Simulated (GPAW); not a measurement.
TaSe2:

```
Ta Se
1.0
     3.50985    0.00000    0.00000
    -1.75492    3.03962    0.00000
     0.00000    0.00000    6.59960
Ta Se
1 2
Direct
  0.00000 0.00000 0.00000
  0.33333 0.66667 0.24661
  0.66667 0.33333 0.75339
```

The cell is a database's computed one.

* Program: GPAW 26.7.0
* Task: relaxation of cell and atoms
* Functional: PBEsol
* Dispersion: D4
* Potentials or basis: PAW data sets generated in the run's folder for this functional
* Cutoff: 600 eV
* Basis: pw
* k mesh: 9 × 9 × 4
* Occupations: fermi-dirac, width 0.05 eV
* Spin: no spin polarisation

At the start: pressure -3.8 GPa; volume 23.47 Å³/atom.

Question: How do energy, volume and symmetry change on relaxing?

Answer: Over 40 steps the energy falls by 44.7 meV/atom and the volume is 20.42 Å³/atom (-13.0 %); space group P-3m1 (No. 164, to 0.05 Å).

Step by step:
| step | energy change (eV) | largest force (eV/Å) | pressure (GPa) | volume (Å³) |
| --- | --- | --- | --- | --- |
| 1 | 0.0000 | 0.0576 | -3.76 | 70.41 |
| 2 | -0.0096 | 0.1216 | -3.28 | 70.02 |
| 3 | -0.0250 | 0.2318 | -2.42 | 69.31 |
| 4 | -0.0416 | 0.3512 | -1.38 | 68.37 |
| 5 | -0.0577 | 0.4252 | -0.48 | 67.35 |
| 6 | -0.0740 | 0.4044 | 0.00 | 66.38 |
| 7 | -0.0883 | 0.2744 | 0.00 | 65.52 |
| 8 | -0.0958 | 0.0734 | -0.35 | 64.75 |
| 9 | -0.0960 | 0.1120 | -0.62 | 63.92 |
| 10 | -0.0966 | 0.0986 | -0.56 | 63.90 |
| 11 | -0.0979 | 0.0728 | -0.45 | 63.87 |
| 12 | -0.0996 | 0.0368 | -0.30 | 63.83 |
| 13 | -0.1015 | 0.0060 | -0.12 | 63.79 |
| 14 | -0.1035 | 0.0511 | 0.05 | 63.74 |
| 15 | -0.1054 | 0.0932 | 0.19 | 63.70 |
| 16 | -0.1072 | 0.1270 | 0.27 | 63.67 |
| 17 | -0.1093 | 0.1501 | 0.27 | 63.66 |
| 18 | -0.1117 | 0.1566 | 0.15 | 63.66 |
| 19 | -0.1142 | 0.1430 | -0.08 | 63.68 |
| 20 | -0.1168 | 0.1113 | -0.42 | 63.69 |
| 21 | -0.1193 | 0.0730 | -0.75 | 63.65 |
| 22 | -0.1220 | 0.0472 | -0.94 | 63.49 |
| 23 | -0.1252 | 0.0485 | -0.88 | 63.16 |
| 24 | -0.1288 | 0.0764 | -0.53 | 62.66 |
| 25 | -0.1318 | 0.1020 | -0.04 | 62.02 |
| 26 | -0.1337 | 0.0678 | 0.21 | 61.37 |
| 27 | -0.1336 | 0.0462 | 0.05 | 60.82 |
| 28 | -0.1336 | 0.0430 | 0.06 | 60.82 |
| 29 | -0.1336 | 0.0368 | 0.09 | 60.83 |
| 30 | -0.1337 | 0.0288 | 0.11 | 60.84 |
| 31 | -0.1337 | 0.0202 | 0.14 | 60.85 |
| 32 | -0.1338 | 0.0125 | 0.15 | 60.88 |
| 33 | -0.1338 | 0.0070 | 0.15 | 60.91 |
| 34 | -0.1339 | 0.0045 | 0.12 | 60.96 |
| 35 | -0.1339 | 0.0049 | 0.07 | 61.01 |
| 36 | -0.1340 | 0.0074 | 0.00 | 61.08 |
| 37 | -0.1340 | 0.0090 | -0.06 | 61.14 |
| 38 | -0.1340 | 0.0063 | -0.08 | 61.19 |
| 39 | -0.1340 | 0.0016 | -0.06 | 61.23 |
| 40 | -0.1341 | 0.0108 | -0.01 | 61.25 |

Final structure:
```
Ta Se
1.0
     3.40063    0.00000    0.00000
    -1.70031    2.94503    0.00000
     0.00000    0.00000    6.11563
Ta Se
1 2
Cartesian
  0.0000 0.0000 0.0000
  0.0000 1.9634 1.6717
  1.7003 0.9817 4.4439
```

Caveat: the real-space grid changes only in steps as the cell moves.

Time and hardware: the PBEsol+D4 cell relaxation behind this (3 atoms in its input) needed 28 min of wall time on one thread of Intel Xeon Platinum 8488C (Sapphire Rapids). The host was shared with other jobs.
